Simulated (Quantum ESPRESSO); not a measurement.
# LiF (Griceite) (Fm-3m) in Quantum ESPRESSO: settings compared, part 2 of 3

Quantum ESPRESSO 7.5. The steps go on from the part before.

## Step 3: Phonons, LDA

pw.in

```
&CONTROL
  calculation = 'scf'
  prefix = 'pwscf'
  outdir = './tmp'
  pseudo_dir = './pseudo'
  tprnfor = .true.
  tstress = .true.
  disk_io = 'low'
/
&SYSTEM
  ibrav = 0
  nat = 2
  ntyp = 2
  ecutwfc = 84
  nbnd = 10
  occupations = 'smearing'
  smearing = 'fd'
  degauss = 0.00367493
/
&ELECTRONS
  conv_thr = 4d-10
  electron_maxstep = 120
  mixing_beta = 0.5
/
ATOMIC_SPECIES
F     18.9984 F.upf
Li     6.9400 Li.upf
CELL_PARAMETERS angstrom
   0.0000000000    2.0140000000    2.0140000000
   2.0140000000    0.0000000000    2.0140000000
   2.0140000000    2.0140000000    0.0000000000
ATOMIC_POSITIONS angstrom
F      2.0140000000    2.0140000000    2.0140000000
Li     0.0000000000    0.0000000000    0.0000000000
K_POINTS automatic
6 6 6 1 1 1
```

relax.in

```
&CONTROL
  calculation = 'vc-relax'
  prefix = 'pwscf'
  outdir = './tmp'
  pseudo_dir = './pseudo'
  tprnfor = .true.
  tstress = .true.
  disk_io = 'low'
  nstep = 40
  forc_conv_thr = 0.0001
  etot_conv_thr = 1d-06
/
&SYSTEM
  ibrav = 0
  nat = 2
  ntyp = 2
  ecutwfc = 84
  nbnd = 10
  occupations = 'smearing'
  smearing = 'fd'
  degauss = 0.00367493
/
&ELECTRONS
  conv_thr = 4d-10
  electron_maxstep = 120
  mixing_beta = 0.5
/
&IONS
  ion_dynamics = 'bfgs'
/
&CELL
  cell_dynamics = 'bfgs'
  press = 0
  press_conv_thr = 0.2
/
ATOMIC_SPECIES
F     18.9984 F.upf
Li     6.9400 Li.upf
CELL_PARAMETERS angstrom
   0.0000000000    2.0140000000    2.0140000000
   2.0140000000    0.0000000000    2.0140000000
   2.0140000000    2.0140000000    0.0000000000
ATOMIC_POSITIONS angstrom
F      2.0140000000    2.0140000000    2.0140000000
Li     0.0000000000    0.0000000000    0.0000000000
K_POINTS automatic
6 6 6 1 1 1
```

scf2.in

```
&CONTROL
  calculation = 'scf'
  prefix = 'pwscf'
  outdir = './tmp'
  pseudo_dir = './pseudo'
  tprnfor = .true.
  tstress = .true.
  disk_io = 'low'
/
&SYSTEM
  ibrav = 0
  nat = 2
  ntyp = 2
  ecutwfc = 84
  nbnd = 10
  occupations = 'fixed'
/
&ELECTRONS
  conv_thr = 1d-13
  electron_maxstep = 120
  mixing_beta = 0.5
  startingpot = 'file'
  startingwfc = 'file'
/
ATOMIC_SPECIES
F     18.9984 F.upf
Li     6.9400 Li.upf
CELL_PARAMETERS angstrom
   0.0000000000    1.9524355439    1.9524355439
   1.9524355439    0.0000000000    1.9524355439
   1.9524355439    1.9524355439    0.0000000000
ATOMIC_POSITIONS angstrom
F      1.9524355439    1.9524355439    1.9524355439
Li     0.0000000000    0.0000000000    0.0000000000
K_POINTS automatic
6 6 6 1 1 1
```

ph.in

```
phonons of LiF
&INPUTPH
  prefix = 'pwscf'
  outdir = './tmp'
  tr2_ph = 1d-18
  fildyn = 'dyn'
  niter_ph = 90
  alpha_mix(1) = 0.7
/
0.3535533906 0.7071067812 -0.0000000000
```

Potentials or basis: PseudoDojo 0.4.1 SR LDA standard.

Command:

```bash
OMP_NUM_THREADS=1 pw.x -in pw.in > pw.out
OMP_NUM_THREADS=1 pw.x -in relax.in > relax.out
OMP_NUM_THREADS=1 pw.x -in scf2.in > scf2.out
OMP_NUM_THREADS=1 ph.x -in ph.in > ph.out
```

pw.out:

```text
This program is part of the open-source Quantum ESPRESSO suite
     for quantum simulation of materials; please cite
         "P. Giannozzi et al., J. Phys.:Condens. Matter 21 395502 (2009);
         "P. Giannozzi et al., J. Phys.:Condens. Matter 29 465901 (2017);
         "P. Giannozzi et al., J. Chem. Phys. 152 154105 (2020);
     in publications or presentations arising from this work. More details at

     Message from routine setup:
     using ibrav=0 with symmetry is DISCOURAGED, use correct ibrav instead

     G-vector sticks info
     --------------------
     sticks:   dense  smooth     PW     G-vecs:    dense   smooth      PW
     Sum         673     673    211                11575    11575    2085

     Using Slab Decomposition

     bravais-lattice index     =            0
     lattice parameter (alat)  =       5.3824  a.u.
     unit-cell volume          =     110.2567 (a.u.)^3
     number of atoms/cell      =            2
     number of atomic types    =            2
     number of electrons       =        10.00
     number of Kohn-Sham states=           10
     kinetic-energy cutoff     =      84.0000  Ry
     charge density cutoff     =     336.0000  Ry
     scf convergence threshold =      4.0E-10
     mixing beta               =       0.5000
     number of iterations used =            8  plain     mixing
     Exchange-correlation= SLA  PW   NOGX NOGC
                           (   1   4   0   0   0   0   0)

     celldm(1)=   5.382367  celldm(2)=   0.000000  celldm(3)=   0.000000
     celldm(4)=   0.000000  celldm(5)=   0.000000  celldm(6)=   0.000000

     crystal axes: (cart. coord. in units of alat)
               a(1) = (   0.000000   0.707107   0.707107 )
               a(2) = (   0.707107   0.000000   0.707107 )
               a(3) = (   0.707107   0.707107   0.000000 )

     reciprocal axes: (cart. coord. in units 2 pi/alat)
               b(1) = ( -0.707107  0.707107  0.707107 )
               b(2) = (  0.707107 -0.707107  0.707107 )
               b(3) = (  0.707107  0.707107 -0.707107 )

     PseudoPot. # 1 for F  read from file:
     F.upf
     Pseudo is Norm-conserving + core correction, Zval =  7.0
     Generated using ONCVPSP code by D. R. Hamann
     Using radial grid of  824 points,  5 beta functions with:
                l(1) =   0
                l(2) =   0
                l(3) =   1
                l(4) =   1
                l(5) =   2

     PseudoPot. # 2 for Li read from file:
     Li.upf
     Pseudo is Norm-conserving, Zval =  3.0
     Generated using ONCVPSP code by D. R. Hamann
     Using radial grid of 1944 points,  4 beta functions with:
                l(1) =   0
                l(2) =   0
                l(3) =   1
                l(4) =   1

     atomic species   valence    mass     pseudopotential
     F                 7.00    18.99840     F ( 1.00)
     Li                3.00     6.94000     Li( 1.00)

     48 Sym. Ops., with inversion, found

   Cartesian axes

     site n.     atom                  positions (alat units)
         1        F      tau(   1) = (   0.7071068   0.7071068   0.7071068  )
         2        Li     tau(   2) = (   0.0000000   0.0000000   0.0000000  )

     number of k points=    28  Fermi-Dirac smearing, width (Ry)=  0.0037
                       cart. coord. in units 2pi/alat
        k(    1) = (   0.0589256   0.0589256   0.0589256), wk =   0.0185185
        k(    2) = (   0.1767767   0.1767767  -0.0589256), wk =   0.0555556
        k(    3) = (   0.2946278   0.2946278  -0.1767767), wk =   0.0555556
        k(    4) = (  -0.2946278  -0.2946278   0.4124790), wk =   0.0555556
        k(    5) = (  -0.1767767  -0.1767767   0.2946278), wk =   0.0555556
        k(    6) = (  -0.0589256  -0.0589256   0.1767767), wk =   0.0555556
[... 20 lines left out ...]
        k(   27) = (   0.2946278   0.2946278   0.2946278), wk =   0.0185185
        k(   28) = (  -0.2946278  -0.2946278   0.8838835), wk =   0.0555556

     Dense  grid:    11575 G-vectors     FFT dimensions: (  32,  32,  32)

     Initial potential from superposition of free atoms

     starting charge       9.9953, renormalised to      10.0000
     Starting wfcs are    6 randomized atomic wfcs +    4 random wfcs

     Self-consistent Calculation

     iteration #  1     ecut=    84.00 Ry     beta= 0.50
     Davidson diagonalization with overlap
     ethr =  1.00E-02,  avg # of iterations =  5.0

     total energy              =     -63.63145686 Ry
     estimated scf accuracy    <       0.10412869 Ry

     iteration #  2     ecut=    84.00 Ry     beta= 0.50
     Davidson diagonalization with overlap
     ethr =  1.04E-03,  avg # of iterations =  2.0

     total energy              =     -63.65902304 Ry
     estimated scf accuracy    <       0.01246448 Ry

     iteration #  3     ecut=    84.00 Ry     beta= 0.50
     Davidson diagonalization with overlap
     ethr =  1.25E-04,  avg # of iterations =  1.2
[... 29 lines left out ...]
     total energy              =     -63.66078924 Ry
     estimated scf accuracy    <          7.2E-09 Ry

     iteration #  8     ecut=    84.00 Ry     beta= 0.50
     Davidson diagonalization with overlap
     ethr =  7.17E-11,  avg # of iterations =  1.8

     total energy              =     -63.66078924 Ry
     estimated scf accuracy    <          7.8E-10 Ry

     iteration #  9     ecut=    84.00 Ry     beta= 0.50
     Davidson diagonalization with overlap
     ethr =  7.75E-12,  avg # of iterations =  2.0

     End of self-consistent calculation

          k = 0.0589 0.0589 0.0589 (  1435 PWs)   bands (ev):

   -39.1749 -18.9809   0.2937   0.4844   0.4844   9.5678  21.8680  23.0324
    23.0324  25.3077

          k = 0.1768 0.1768-0.0589 (  1422 PWs)   bands (ev):

   -39.1536 -18.8474  -0.4884   0.2189   0.4766  10.4145  18.8008  20.9036
    21.3849  25.9239

          k = 0.2946 0.2946-0.1768 (  1435 PWs)   bands (ev):

   -39.1210 -18.6281  -1.6369   0.0601   0.3412  11.1754  16.8461  19.5117
    19.5436  28.5266

          k =-0.2946-0.2946 0.4125 (  1440 PWs)   bands (ev):

   -39.1096 -18.5467  -2.0147   0.0908   0.2144  11.2343  16.6714  19.0732
    19.0744  29.2835

          k =-0.1768-0.1768 0.2946 (  1425 PWs)   bands (ev):

   -39.1309 -18.6951  -1.3133   0.2180   0.2648  11.0576  17.2840  19.8928
    19.9983  26.1259

          k =-0.0589-0.0589 0.1768 (  1424 PWs)   bands (ev):

   -39.1636 -18.9094  -0.0895   0.3525   0.4040  10.0730  20.2464  21.6909
    21.9345  23.5298

          k = 0.2946 0.0589 0.0589 (  1431 PWs)   bands (ev):

   -39.1443 -18.7723  -0.6745   0.1266   0.1419  11.0322  18.8240  20.4509
    20.8300  22.1475

          k = 0.4125 0.1768-0.0589 (  1430 PWs)   bands (ev):

   -39.1182 -18.5693  -1.4715  -0.3818   0.0384  12.2627  16.7352  19.3155
    20.0218  23.5760

          k =-0.1768-0.4125 0.5303 (  1439 PWs)   bands (ev):

   -39.1014 -18.4375  -1.8838  -0.7492  -0.0100  12.7265  15.8695  19.0263
    19.3758  26.6373

          k =-0.0589-0.2946 0.4125 (  1435 PWs)   bands (ev):

   -39.1108 -18.5216  -1.5431  -0.7328   0.1710  12.3546  15.9991  19.3487
    19.6181  26.7939

          k = 0.0589-0.1768 0.2946 (  1427 PWs)   bands (ev):

   -39.1369 -18.7280  -0.9653  -0.0490   0.3344  11.1515  17.6120  20.1624
    20.4388  24.5871

          k = 0.5303 0.0589 0.0589 (  1428 PWs)   bands (ev):

   -39.1046 -18.4122  -2.0641  -0.4413  -0.3482  13.6877  16.8233  18.4569
    20.2388  20.9752

          k =-0.0589-0.5303 0.6482 (  1434 PWs)   bands (ev):

   -39.0938 -18.3114  -2.2530  -0.8738  -0.3720  14.7221  15.6991  17.9796
    19.8468  22.7094

          k = 0.0589-0.4125 0.5303 (  1440 PWs)   bands (ev):

   -39.0966 -18.3748  -1.7400  -1.2656  -0.1060  13.7170  15.3226  18.8723
    19.4352  26.1280

          k = 0.1768-0.2946 0.4125 (  1439 PWs)   bands (ev):

   -39.1102 -18.5342  -1.8415  -0.2483   0.1776  11.7545  16.3733  19.2070
    19.3700  27.5863

          k =-0.6482 0.0589 0.0589 (  1423 PWs)   bands (ev):

   -39.0944 -18.2981  -2.4744  -0.5874  -0.4726  14.7566  16.3636  17.8523
    20.2119  20.8396

          k =-0.5303 0.1768-0.0589 (  1435 PWs)   bands (ev):

   -39.1026 -18.4118  -1.9478  -0.6921  -0.2281  13.5726  16.1229  18.5755
    19.8822  22.9775

          k =-0.4125 0.0589 0.0589 (  1429 PWs)   bands (ev):

   -39.1227 -18.5913  -1.3907  -0.1773  -0.1299  12.3138  17.6601  19.3014
    20.3939  21.3499

          k = 0.1768 0.1768 0.1768 (  1423 PWs)   bands (ev):

   -39.1452 -18.7957  -0.8906   0.3825   0.3825  10.5741  18.0643  20.6277
    20.6277  27.1391

          k = 0.2946 0.2946 0.0589 (  1423 PWs)   bands (ev):

   -39.1244 -18.6405  -1.2755  -0.3618   0.3699  11.5474  16.6448  19.8398
    19.8762  27.8499

          k =-0.2946-0.2946 0.6482 (  1441 PWs)   bands (ev):

   -39.1029 -18.4506  -1.6118  -1.0736   0.1032  12.8231  15.5505  19.3602
    19.3842  27.5582
[... 8 lines left out ...]
   -39.1151 -18.5599  -1.6692  -0.1650   0.0263  11.9540  16.5859  19.2805
    19.7068  25.0074

          k =-0.1768-0.4125 0.7660 (  1438 PWs)   bands (ev):

   -39.0995 -18.4016  -1.7462  -1.0921  -0.1029  13.5060  15.5949  18.7258
    19.5076  26.0813

          k =-0.0589-0.2946 0.6482 (  1436 PWs)   bands (ev):

   -39.0933 -18.3246  -1.8554  -1.3335  -0.2718  14.6722  15.3003  17.9819
    19.4940  25.7518

          k =-0.7660 0.1768 0.1768 (  1440 PWs)   bands (ev):

   -39.0947 -18.3382  -2.0541  -1.0455  -0.2375  14.2737  15.2886  18.6590
    19.7197  23.6983

          k = 0.2946 0.2946 0.2946 (  1428 PWs)   bands (ev):

   -39.1154 -18.5973  -1.9107   0.2861   0.2861  10.9415  16.9306  19.1669
    19.1669  29.8070

          k =-0.2946-0.2946 0.8839 (  1437 PWs)   bands (ev):

   -39.1052 -18.4896  -1.9202  -0.4475   0.1456  12.0111  16.1295  19.2101
    19.2268  28.2025

     the Fermi energy is     4.0638 ev

!    total energy              =     -63.66078924 Ry
     estimated scf accuracy    <          4.0E-12 Ry
     smearing contrib. (-TS)   =       0.00000000 Ry
     internal energy E=F+TS    =     -63.66078924 Ry

     The total energy is F=E-TS. E is the sum of the following terms:
     one-electron contribution =     -25.03635595 Ry
     hartree contribution      =      16.43543631 Ry
     xc contribution           =     -14.11159294 Ry
     ewald contribution        =     -40.94827666 Ry

     convergence has been achieved in   9 iterations

     Forces acting on atoms (cartesian axes, Ry/au):

     atom    1 type  1   force =     0.00000000    0.00000000   -0.00000000
     atom    2 type  2   force =    -0.00000000   -0.00000000    0.00000000

     Total force =     0.000000     Total SCF correction =     0.000000

     Computing stress (Cartesian axis) and pressure

          total   stress  (Ry/bohr**3)                   (kbar)     P=      -66.61
  -0.00045282  -0.00000000  -0.00000000          -66.61       -0.00       -0.00
  -0.00000000  -0.00045282  -0.00000000           -0.00      -66.61       -0.00
  -0.00000000  -0.00000000  -0.00045282           -0.00       -0.00      -66.61

=------------------------------------------------------------------------------=
   JOB DONE.
=------------------------------------------------------------------------------=
```

It took 2.3 min on 1 thread of Arm Neoverse V2, shared host; peak memory 0.08 GiB.

Results:

```yaml
Free_energy: -866.1818 eV
Relaxed_volume: 7.44 Å³/atom
Relaxed_cell: a = 2.761 Å, b = 2.761 Å, c = 2.761 Å, α = 60.00°, β = 60.00°, γ = 60.00°
Space_group_after_relaxing_to_0.05_Å: Fm-3m (No. 225)
Pressure_after_relaxing: 0.0 GPa
Highest_phonon_frequency_at_the_q_point_run: 428 cm⁻¹
```

The path:
```csv
step,energy change (eV),largest force (eV/Å),pressure (GPa),volume (Å³)
1,0.0000,0.0000,-6.66,16.34
2,-0.0193,0.0000,-4.53,15.79
3,-0.0325,0.0000,-0.60,14.99
4,-0.0327,0.0000,0.06,14.87
5,-0.0327,0.0000,0.00,14.89
```

Final structure:
```
CELL_PARAMETERS angstrom
0.00000 1.95244 1.95244
1.95244 0.00000 1.95244
1.95244 1.95244 0.00000
ATOMIC_POSITIONS crystal
F 0.50000 0.50000 0.50000
Li 0.00000 0.00000 0.00000
```

Levels at points of the mesh, in eV from the valence-band top:
| k point | band 3 | band 4 | band 5 | band 6 | band 7 | band 8 |
| --- | --- | --- | --- | --- | --- | --- |
| (0.08, 0.08, 0.08) | -0.21 | 0.00 | 0.00 | 9.97 | 22.31 | 23.61 |

Phonon frequencies in cm⁻¹ (negative: imaginary):
```tsv
q point	frequencies
(0.500, 0.250, 0.750)	291 334 334 399 428 428
```

Phonon modes at q = (0.500, 0.250, 0.750) in reciprocal lattice units:
| mode | symmetry | cm⁻¹ |
| --- | --- | --- |
| 1 | A_1 | 291 |
| 2 | E | 334 |
| 3 | E | 334 |
| 4 | B_2 | 399 |
| 5 | E | 428 |
| 6 | E | 428 |

[end of part 2 of 3]
